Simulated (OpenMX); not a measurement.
# Ag3Au4 in OpenMX: reference runs

Reference runs on Ag3Au4: the cell as given.

Everything below comes from runs of OpenMX 3.8.5. Logs are shortened: lines on timing, memory, paths and dates and some standing lists are left out, and cuts for length are marked.

**1. The cell of the first run**

The cell holds a slab with vacuum, 7 atoms: a = 2.915 Å, b = 2.915 Å, c = 29.192 Å, α = 90.00°, β = 90.00°, γ = 120.00°.

**2. Single point, PBE (the (0 0 1) slab of AgAu, cut from the database cell, not relaxed)**

Ag3Au4.dat reads:

```
System.CurrrentDirectory             ./
System.Name                          Ag3Au4
DATA.PATH                            ./DFT_DATA13
level.of.stdout                      1
level.of.fileout                     1
Species.Number                       3
<Definition.of.Atomic.Species
  Au  Au7.0-s3p2d2f1         Au_PBE13
  Ag  Ag7.0-s3p2d2           Ag_PBE13
  E   H7.0-s2p1              E
Definition.of.Atomic.Species>

Atoms.Number                         9
Atoms.SpeciesAndCoordinates.Unit     FRAC
<Atoms.SpeciesAndCoordinates
    1  Au    0.3333333333    0.6666666667    0.2569203796   8.500  8.500
    2  Ag    0.6666666667    0.3333333333    0.3379469198   8.500  8.500
    3  Au    0.0000000000    0.0000000000    0.4189734599   8.500  8.500
    4  Ag    0.3333333334    0.6666666667    0.5000000000   8.500  8.500
    5  Au    0.6666666667    0.3333333333    0.5810265401   8.500  8.500
    6  Ag    0.0000000000    0.0000000000    0.6620530802   8.500  8.500
    7  Au    0.3333333334    0.6666666667    0.7430796204   8.500  8.500
    8  E     0.3333333334    0.6666666667    0.8184429317   0.000  0.000
    9  E     0.3333333333    0.6666666667    0.1815570683   0.000  0.000
Atoms.SpeciesAndCoordinates>

Atoms.UnitVectors.Unit               Ang
<Atoms.UnitVectors
     2.9151757342   -0.0000000000    0.0000000000
    -1.4575878671    2.5246162423    0.0000000000
     0.0000000000    0.0000000000   29.1919232349
Atoms.UnitVectors>

scf.XcType                           GGA-PBE
scf.SpinPolarization                 off
scf.ElectronicTemperature            580.226
scf.energycutoff                     400.0
scf.maxIter                          100
scf.EigenvalueSolver                 band
scf.Kgrid                            11 11 1
scf.Mixing.Type                      rmm-diisk
scf.Init.Mixing.Weight               0.05
scf.Min.Mixing.Weight                0.001
scf.Max.Mixing.Weight                0.3
scf.Mixing.History                   25
scf.Mixing.StartPulay                8
scf.criterion                        1.0e-8
MD.Type                              nomd
```

Potentials or basis: OpenMX 2013 PBE set, Au7.0-s3p2d2f1, Ag7.0-s3p2d2, grid cutoff 400 Ry.

The run is started by

```sh
$ openmx Ag3Au4.dat -nt 1 > Ag3Au4.std
```

Ag3Au4.out:

```text
Required cutoff energy (Ryd) for 3D-grids = 400.0000
      Used cutoff energy (Ryd) for 3D-grids = 390.2598, 390.2598, 397.2947
  Num. of grids of a-, b-, and c-axes = 30, 30, 350

  Num.Grid1.    30
  Num.Grid2.    30
  Num.Grid3.   350

  Cell_Volume =   1449.837497547403 (Bohr^3)
  GridVol     =      0.004602658722 (Bohr^3)
  Cell vectors (bohr) of the grid cell (gtv)
    gtv_a =  0.183629444873, -0.000000000000,  0.000000000000
    gtv_b = -0.091814722437,  0.159027764142,  0.000000000000
    gtv_c =  0.000000000000,  0.000000000000,  0.157613531410
    |gtv_a| =  0.183629444873
    |gtv_b| =  0.183629444872
    |gtv_c| =  0.157613531410

***********************************************************

***********************************************************
                  SCF history at MD= 1
***********************************************************

   SCF=   1  NormRD=  1.000000000000  Uele= -112.130406665333
   SCF=   2  NormRD=  2.045544060097  Uele= -113.462611602676
   SCF=   3  NormRD=  2.015747186598  Uele= -113.513156325049
   SCF=   4  NormRD=  1.163500199082  Uele= -115.066753715054
   SCF=   5  NormRD=  0.741608992816  Uele= -115.952147037978
   SCF=   6  NormRD=  0.507617809070  Uele= -116.434300278363
   SCF=   7  NormRD=  0.362521247087  Uele= -116.713799902499
   SCF=   8  NormRD=  0.264731204995  Uele= -116.885170793968
   SCF=   9  NormRD=  0.110318317429  Uele= -117.500466213841
   SCF=  10  NormRD=  0.364418680324  Uele= -117.128959811974
[... 6 lines left out ...]
   SCF=  17  NormRD=  0.000222496501  Uele= -117.566333224863
   SCF=  18  NormRD=  0.000054654649  Uele= -117.566622835995
   SCF=  19  NormRD=  0.000032702135  Uele= -117.566627889055
   SCF=  20  NormRD=  0.000041336904  Uele= -117.566633932397
   SCF=  21  NormRD=  0.000002513520  Uele= -117.566638614844
   SCF=  22  NormRD=  0.000000705107  Uele= -117.566635604464
   SCF=  23  NormRD=  0.000000833317  Uele= -117.566635652160
   SCF=  24  NormRD=  0.000000033956  Uele= -117.566635691114
   SCF=  25  NormRD=  0.000000002551  Uele= -117.566635593712
   SCF=  26  NormRD=  0.000000002125  Uele= -117.566635594586

***********************************************************
        Total energy (Hartree) at MD = 1
***********************************************************

  Uele.       -117.566635594586

  Ukin.        307.478528174772
  UH0.       -8524.472661845286
  UH1.           0.041993313197
  Una.        -227.903854391792
  Unl.         -82.573243252532
  Uxc0.        -55.231518157672
  Uxc1.        -55.231518157672
  Ucore.      7873.263852487743
  Uhub.          0.000000000000
  Ucs.           0.000000000000
  Uzs.           0.000000000000
  Uzo.           0.000000000000
  Uef.           0.000000000000
  UvdW           0.000000000000
  Utot.       -764.628421829242

  Note:
[... 19 lines left out ...]
  (see also PRB 72, 045121(2005) for the energy contributions)

  Chemical potential (Hartree)      -0.163462336891

***********************************************************
           Eigenvalues (Hartree) of SCF KS-eq.
***********************************************************

   Chemical Potential (Hatree) =  -0.16346233689119
   Number of States            = 119.00000000000004
   Eigenvalues
              Up-spin           Down-spin

   kloop=0
   k1=  -0.45454 k2=  -0.45455 k3=   0.00000

    1   -2.25802375174524  -2.25802375174524
    2   -2.25792243309916  -2.25792243309916
    3   -2.25425215745919  -2.25425215745919
    4   -2.25416298071798  -2.25416298071798
    5   -2.25391396600041  -2.25391396600041
    6   -2.25384030793565  -2.25384030793565
[... 135 lines left out ...]
   68    0.08104381851758   0.08104381851758
   69    0.08854867191960   0.08854867191960
   [... 102 higher levels ...]

   [... 58 further k-points ...]

   kloop=60
   k1=   0.00000 k2=  -0.00000 k3=   0.00000

    1   -2.25463343061047  -2.25463343061047
    2   -2.25448405700325  -2.25448405700325
    3   -2.25246397980658  -2.25246397980658
    4   -2.25243681924819  -2.25243681924819
    5   -2.25238521294302  -2.25238521294302
    6   -2.25235805795215  -2.25235805795215
[... 61 lines left out ...]
   68    0.13922020818118   0.13922020818118
   69    0.20575603794753   0.20575603794753
   [... 102 higher levels ...]

***********************************************************
                   Mulliken populations
***********************************************************

  Total spin moment (muB)   0.000000000

                    Up spin      Down spin     Sum           Diff
      1   Au      8.527227661  8.527227661  17.054455321   0.000000000
      2   Ag      8.426225867  8.426225867  16.852451735   0.000000000
      3   Au      8.565269754  8.565269754  17.130539509   0.000000000
      4   Ag      8.434294771  8.434294771  16.868589541   0.000000000
      5   Au      8.565269755  8.565269755  17.130539511   0.000000000
      6   Ag      8.426225865  8.426225865  16.852451729   0.000000000
      7   Au      8.527227662  8.527227662  17.054455324   0.000000000
      8    E      0.014129332  0.014129332   0.028258665   0.000000000
      9    E      0.014129332  0.014129332   0.028258665   0.000000000

 Sum of MulP: up   =    59.50000 down          =    59.50000
              total=   119.00000 ideal(neutral)=   119.00000

  Decomposed Mulliken populations

    1   Au          Up spin      Down spin     Sum           Diff
            multiple
  s           0    0.439669845  0.439669845   0.879339691   0.000000000
   sum over m      0.439669845  0.439669845   0.879339691   0.000000000
  s           1   -0.005352795 -0.005352795  -0.010705590   0.000000000
   sum over m     -0.005352795 -0.005352795  -0.010705590   0.000000000
  s           2    0.001382718  0.001382718   0.002765436   0.000000000
   sum over m      0.001382718  0.001382718   0.002765436   0.000000000
   sum over m+mul  0.435699769  0.435699769   0.871399537   0.000000000
  px          0    0.991371728  0.991371728   1.982743455   0.000000000
  py          0    0.991367859  0.991367859   1.982735717   0.000000000
  pz          0    0.993949806  0.993949806   1.987899613   0.000000000
   sum over m      2.976689393  2.976689393   5.953378785   0.000000000
  px          1    0.111258709  0.111258709   0.222517419   0.000000000
  py          1    0.111328005  0.111328005   0.222656011   0.000000000
  pz          1    0.051412618  0.051412618   0.102825235   0.000000000
   sum over m      0.273999332  0.273999332   0.547998665   0.000000000
   sum over m+mul  3.250688725  3.250688725   6.501377450   0.000000000
  d3z^2-r^2   0    0.958271915  0.958271915   1.916543831   0.000000000
  dx^2-y^2    0    0.945245989  0.945245989   1.890491977   0.000000000
  dxy         0    0.945466425  0.945466425   1.890932850   0.000000000
  dxz         0    0.969971280  0.969971280   1.939942560   0.000000000
  dyz         0    0.969958424  0.969958424   1.939916848   0.000000000
   sum over m      4.788914033  4.788914033   9.577828065   0.000000000
  d3z^2-r^2   1    0.001668503  0.001668503   0.003337007   0.000000000
  dx^2-y^2    1    0.003250968  0.003250968   0.006501935   0.000000000
  dxy         1    0.003265712  0.003265712   0.006531424   0.000000000
  dxz         1    0.002561531  0.002561531   0.005123062   0.000000000
  dyz         1    0.002545479  0.002545479   0.005090959   0.000000000
   sum over m      0.013292193  0.013292193   0.026584386   0.000000000
   sum over m+mul  4.802206226  4.802206226   9.604412452   0.000000000
  f5z^2-3r^2  0    0.007068058  0.007068058   0.014136116   0.000000000
  f5xz^2-xr^2 0    0.003521050  0.003521050   0.007042099   0.000000000
  f5yz^2-yr^2 0    0.003526980  0.003526980   0.007053959   0.000000000
  fzx^2-zy^2  0    0.005000081  0.005000081   0.010000163   0.000000000
  fxyz        0    0.005007472  0.005007472   0.010014943   0.000000000
  fx^3-3*xy^2 0    0.005094783  0.005094783   0.010189567   0.000000000
  f3yx^2-y^3  0    0.009414518  0.009414518   0.018829036   0.000000000
   sum over m      0.038632941  0.038632941   0.077265882   0.000000000
   sum over m+mul  0.038632941  0.038632941   0.077265882   0.000000000

    2   Ag          Up spin      Down spin     Sum           Diff
            multiple
  s           0    0.336191556  0.336191556   0.672383111   0.000000000
   sum over m      0.336191556  0.336191556   0.672383111   0.000000000
  s           1    0.002350443  0.002350443   0.004700886   0.000000000
   sum over m      0.002350443  0.002350443   0.004700886   0.000000000
  s           2    0.000653622  0.000653622   0.001307245   0.000000000
   sum over m      0.000653622  0.000653622   0.001307245   0.000000000
   sum over m+mul  0.339195621  0.339195621   0.678391242   0.000000000
  px          0    0.999262006  0.999262006   1.998524012   0.000000000
  py          0    0.999263614  0.999263614   1.998527227   0.000000000
  pz          0    0.998981432  0.998981432   1.997962864   0.000000000
   sum over m      2.997507052  2.997507052   5.995014103   0.000000000
  px          1    0.069866204  0.069866204   0.139732408   0.000000000
  py          1    0.069937244  0.069937244   0.139874488   0.000000000
[... 189 lines left out ...]
  dxy         1    0.003265712  0.003265712   0.006531424   0.000000000
  dxz         1    0.002561531  0.002561531   0.005123062   0.000000000
  dyz         1    0.002545479  0.002545479   0.005090959   0.000000000
   sum over m      0.013292193  0.013292193   0.026584386   0.000000000
   sum over m+mul  4.802206226  4.802206226   9.604412451   0.000000000
  f5z^2-3r^2  0    0.007068058  0.007068058   0.014136116   0.000000000
  f5xz^2-xr^2 0    0.003521050  0.003521050   0.007042099   0.000000000
  f5yz^2-yr^2 0    0.003526980  0.003526980   0.007053959   0.000000000
  fzx^2-zy^2  0    0.005000081  0.005000081   0.010000163   0.000000000
  fxyz        0    0.005007472  0.005007472   0.010014943   0.000000000
  fx^3-3*xy^2 0    0.005094783  0.005094783   0.010189567   0.000000000
  f3yx^2-y^3  0    0.009414518  0.009414518   0.018829036   0.000000000
   sum over m      0.038632941  0.038632941   0.077265883   0.000000000
   sum over m+mul  0.038632941  0.038632941   0.077265883   0.000000000

    8    E          Up spin      Down spin     Sum           Diff
            multiple
  s           0    0.007502427  0.007502427   0.015004854   0.000000000
   sum over m      0.007502427  0.007502427   0.015004854   0.000000000
  s           1    0.004320792  0.004320792   0.008641585   0.000000000
   sum over m      0.004320792  0.004320792   0.008641585   0.000000000
   sum over m+mul  0.011823220  0.011823220   0.023646439   0.000000000
  px          0    0.001900989  0.001900989   0.003801979   0.000000000
  py          0    0.001900259  0.001900259   0.003800519   0.000000000
  pz          0   -0.001495136 -0.001495136  -0.002990272   0.000000000
   sum over m      0.002306113  0.002306113   0.004612226   0.000000000
   sum over m+mul  0.002306113  0.002306113   0.004612226   0.000000000

    9    E          Up spin      Down spin     Sum           Diff
            multiple
  s           0    0.007502427  0.007502427   0.015004854   0.000000000
   sum over m      0.007502427  0.007502427   0.015004854   0.000000000
  s           1    0.004320792  0.004320792   0.008641585   0.000000000
   sum over m      0.004320792  0.004320792   0.008641585   0.000000000
   sum over m+mul  0.011823220  0.011823220   0.023646439   0.000000000
  px          0    0.001900989  0.001900989   0.003801979   0.000000000
  py          0    0.001900259  0.001900259   0.003800519   0.000000000
  pz          0   -0.001495136 -0.001495136  -0.002990272   0.000000000
   sum over m      0.002306113  0.002306113   0.004612226   0.000000000
   sum over m+mul  0.002306113  0.002306113   0.004612226   0.000000000

***********************************************************
       xyz-coordinates (Ang) and forces (Hartree/Bohr)
***********************************************************

<coordinates.forces
  9
    1    Au    -0.00000   1.68308   7.50000  -0.000015233059 -0.000047760719 -0.003775163285
    2    Ag     1.45759   0.84154   9.86532  -0.000002206906  0.000001285213 -0.000820863342
    3    Au     0.00000   0.00000  12.23064   0.000001058851 -0.000000602103 -0.001196123535
    4    Ag     0.00000   1.68308  14.59596  -0.000000001703  0.000000000064  0.000000000008
    5    Au     1.45759   0.84154  16.96128  -0.000001056513  0.000000604416  0.001196120717
    6    Ag     0.00000   0.00000  19.32660   0.000002214113 -0.000001291850  0.000820866498
    7    Au     0.00000   1.68308  21.69192   0.000015233155  0.000047767410  0.003775162978
    8     E     0.00000   1.68308  23.89192   0.000000285372 -0.000000164251 -0.000142217604
    9     E    -0.00000   1.68308   5.30000  -0.000000285337  0.000000164197  0.000142217606
coordinates.forces>

***********************************************************
       Fractional coordinates of the final structure
***********************************************************

     1     Au     0.33333333330000   0.66666666670000   0.25692037960000
     2     Ag     0.66666666670000   0.33333333330000   0.33794691980000
     3     Au     0.00000000000000   0.00000000000000   0.41897345990000
     4     Ag     0.33333333340000   0.66666666670000   0.50000000000000
     5     Au     0.66666666670000   0.33333333330000   0.58102654010000
     6     Ag     0.00000000000000   0.00000000000000   0.66205308020000
     7     Au     0.33333333340000   0.66666666670000   0.74307962040000
     8      E     0.33333333340000   0.66666666670000   0.81844293170000
     9      E     0.33333333330000   0.66666666670000   0.18155706830000
```

Wall time 11 min (1 thread of Intel Xeon 6975P-C (Granite Rapids), shared host); peak memory 1.9 GiB.

Results:

| Property | Result |
| --- | --- |
| Free energy | -20806.6220 eV |
| Largest force | 0.194 eV/Å |
| Band gap on the k mesh | none (metal or under the smearing width) |
| Mulliken charges | Au -0.05, -0.13; Ag +0.15, +0.13 e |
| Work function | 4.97 eV |

Forces on the atoms (eV/Å):
```
Au  -0.001 -0.002 -0.194
Ag   0.000  0.000 -0.042
Au   0.000  0.000 -0.062
Ag   0.000  0.000  0.000
Au   0.000  0.000  0.062
Ag   0.000  0.000  0.042
Au   0.001  0.002  0.194
```

Levels at points of the mesh, in eV from the Fermi level:
| k point | band 56 | band 57 | band 58 | band 59 | band 60 | band 61 | band 62 | band 63 | band 64 | band 65 |
| --- | --- | --- | --- | --- | --- | --- | --- | --- | --- | --- |
| (0.00, 0.00, 0.00) | -2.58 | -2.58 | -2.25 | -2.25 | -2.23 | -2.23 | -2.18 | -0.41 | 0.07 | 4.39 |

Caveat: Mulliken charges move with the basis; the basis of atomic orbitals isn't converged, which shifts pressures, moduli and gaps.
